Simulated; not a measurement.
Wires are cut from relaxed bulk VN (Fm-3m, 8.72 Å³/atom, gap on the mesh 0.00 eV); atoms and period are relaxed, and energies count from that bulk.

These are results of an electronic-structure code, DFT PBE, scalar-relativistic, plane waves, PAW, not measurements.

Cutoff 420 eV, Gaussian smearing of 0.05 eV, energies at zero smearing, symmetry of each start kept, no spin polarisation.

```
                             start atoms k mesh excess energy (eV per host atom) line energy (eV/Å) period (Å) gap on the mesh (eV)
[110] wire, 12 host atoms a period     12  1×1×18                             0.806               3.173       3.049                     0
[110] wire, 14 host atoms a period     14  1×1×18                             0.673               3.256       2.893                     0
```

Each run keeps its start's symmetry and one magnetic start, so lower states can exist.

Cost: 2 runs of about 19 core-minutes in all, on Intel Xeon Platinum 8488C (Sapphire Rapids) (shared hosts).